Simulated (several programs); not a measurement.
Many methods on one cell: Zn2SeS (R3m)

A 4-atom cell of Zn2SeS (R3m) from a materials database, relaxed with r2SCAN in the unnamed code, was computed with several methods. It is trigonal, R3m (No. 160); a = 3.908 Å, c = 19.162 Å in the conventional setting, 21.12 Å³ an atom. Zn has 1 S at 2.33 Å and 3 Se at 2.42 Å; Zn has 3 S at 2.37 Å and 1 Se at 2.45 Å; Se has 4 Zn at 2.42–2.45 Å; S has 4 Zn at 2.33–2.37 Å. Calculated for a static, non-magnetic cell.

```yaml
crystal:
  lattice:
    - [1.95392, 1.12810, 6.38727]
    - [-1.95392, 1.12810, 6.38727]
    - [0.00000, -2.25619, 6.38727]
  atoms:
    - { symbol: Zn, position: [0.00377, 0.00377, 0.00377] }
    - { symbol: Zn, position: [0.49639, 0.49639, 0.49639] }
    - { symbol: Se, position: [0.62444, 0.62444, 0.62444] }
    - { symbol: S, position: [0.12539, 0.12539, 0.12539] }
```

Gaps and times are for a single point on this cell; volume and bulk modulus come from each method's own relaxation or energy curve at fixed shape, which is too stiff where a cell has free coordinates or axes. Times are rough, from shared hosts (Arm Neoverse N1; Arm Neoverse V1; Intel Xeon 6975P-C). Each method has its own mesh and cell size. A dagger marks a closed or tiny gap in a crystal that DFT finds insulating: a failure of the method or a wrong SCF state. A double dagger marks a value from a curve with shape and coordinates held. A star marks a curve whose lowest point is an end point. PM6 (MOPAC), PM7 (MOPAC), GFN1-xTB (tblite), GFN2-xTB (tblite) treat a cluster of cells at its zone centre, which samples few k points: where these miss a band edge, the gap comes out too large for that reason alone. Gaps from k meshes are read at a limited set of points (mesh, symmetry points, PBE's band edges), so each method's own least gap may be somewhat smaller. Force fields have no electrons; where one was fitted to this phase, its volume and modulus reflect the fit. xTB and the PM methods were fitted mostly to molecules, and can miss a solid's gap by electronvolts. Minimal bases can be far off for gaps. Times of the plane-wave ladder aren't listed, since it ran on unlike processors and cards. GLLB-SC's gap includes the derivative discontinuity. G0W0 is at finite bands, cutoff and mesh. d marks a direct gap, i an indirect one (no mark: not told apart), a dash a value that wasn't computed or didn't pass its checks.

```tsv
method	kind	gap (eV)	own volume (Å³/atom)	bulk modulus (GPa)	atoms computed	processor time
PBEsol	semilocal	–	20.75	–	4	–
CdTeZnSeHgS0.sw (LAMMPS)	force field	–	21.42	85‡	4	–
light PBE (260 eV and a coarse mesh)	light plane-wave	1.53 d	–	–	4	2.9 s
GFN1-xTB (tblite)	tight binding	0.00†	–	–	cluster	–
GFN2-xTB (tblite)	tight binding	2.20	23.09*‡	40*‡	cluster	–
PM6 (MOPAC)	semi-empirical	2.37	–	–	cluster	–
PBE	semilocal	1.48 d	21.82	63‡	4	–
PM7 (MOPAC)	semi-empirical	1.93	–	–	cluster	–
PBE/single zeta (GPAW)	small basis	1.44 d	–	–	4	–
PBE/SZV (CP2K)	small basis	1.92 d	21.97‡	74‡	4	–
LDA	semilocal	1.24 d	–	–	4	–
r2SCAN	semilocal	2.04 d	21.12	72‡	4	–
PBE/DZVP (CP2K)	small basis	1.48 d	22.00‡	60‡	4	–
GLLB-SC (GPAW)	model potential	2.62	–	–	4	–
PBE+SOC	semilocal	1.38 d	–	–	4	–
G0W0@PBE (140 eV screening cutoff)	many-body	2.60	–	–	4	–
G0W0@LDA (140 eV screening cutoff)	many-body	2.47	–	–	4	–
G0W0@r2SCAN (210 eV screening cutoff)	many-body	2.87	–	–	4	–
```

Against r2SCAN (2.04 eV) and with closed or daggered gaps left aside, the nearest gap at the points sampled is that of PM7 (MOPAC) (-0.11 eV) and the farthest that of G0W0@r2SCAN (210 eV screening cutoff) (+0.83 eV). r2SCAN is only a yardstick of convenience: semilocal gaps usually lie below measured ones, which GLLB-SC and hybrids aim to mend.

Volumes against r2SCAN's: PBEsol -1.8 %, CdTeZnSeHgS0.sw (LAMMPS) +1.5 %, PBE +3.3 %.

Only the rows marked +SOC include spin-orbit coupling.
